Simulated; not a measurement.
**LiTaWO6, one structure, two calculations**

Cell: a Materials Project structure (computed, not necessarily an observed phase), taken as it stands.

Space group Imma (No. 74); a = 7.3409, b = 7.4192, c = 10.4213 Å.

| site | Wyckoff | site symmetry | x | y | z |
| --- | --- | --- | --- | --- | --- |
| Li | 4b | 2/m.. | 0.0000 | 0.0000 | 0.5000 |
| Ta | 4c | .2/m. | 0.2500 | 0.2500 | 0.2500 |
| W | 4a | 2/m.. | 0.0000 | 0.5000 | 0.0000 |
| O7 | 16j | 1 | 0.1880 | 0.0614 | 0.1219 |
| O11 | 4e | mm2 | 0.5000 | 0.7500 | 0.4433 |
| O12 | 4e | mm2 | 0.0000 | 0.2500 | 0.3243 |

One atom of each set is listed; the run and its k-mesh use a cell of 18 atoms with edges of 7.37, 7.37, 7.37 Å.

First run. The numbers come from a DFT calculation (PBE, plane waves and PAW, scalar-relativistic, 420 eV cutoff, Γ-centred 5×5×5 k-points, Fermi–Dirac smearing 0.02 eV).

```csv
site,V_zz (10²¹ V/m²),η
Li,0.20,0.18
Ta,-8.13,0.22
W,10.59,0.25
O7,1.64,0.29
O11,3.49,0.04
O12,-0.70,0.31
```

Second run. The same atoms and settings, except that the functional is r2SCAN and the cutoff is 500 eV.

Task: Given the first result, estimate the second.

Result: 

```
site   V_zz     η  change of V_zz
  Li   0.19  0.18           -0.01
  Ta  -8.20  0.19           -0.07
   W  10.81  0.22           +0.22
  O7   1.88  0.28           +0.24
 O11   3.81  0.06           +0.32
 O12  -0.85  0.08           -0.15
```

The largest change of V_zz is on O11, from 3.49 to 3.81. In per cent, |V_zz| changes by +1 on Ta, +2 on W, +9 to +22 on O (all sites that start above 0.5). Where |V_zz| stays above 0.1, η moves most on O12, from 0.31 to 0.08.

Without spin–orbit coupling the gradients at and beside Ta and W can be off by some per cent, at some sites by more. With these PAW files V_zz is typically within 2 to 3 % of all-electron values, but misses above 10 % occur on Li, Ta.
For the first run: The largest force is 0.5 eV/Å, so the atoms aren't at the calculated equilibrium and relaxing them would move these values.
For the second run: At this cell the r2SCAN pressure is -7 GPa, so with r2SCAN the cell would shrink if it were relaxed. The entry's cell may itself be off. The largest force is 0.7 eV/Å, so the atoms aren't at the calculated equilibrium and relaxing them would move these values.

Timing: of two timed runs behind this (inputs of 18 atoms), the shorter took 60 s of wall time and the longer 2 min, on one thread of Arm Neoverse V2. Launch command: `dft run input.yaml --threads 1 --pin off --max-ram 2560MiB --backend cpu --events-out ev --progress --plain --runs-dir out`. The hosts were shared with other jobs. The program was a development build.
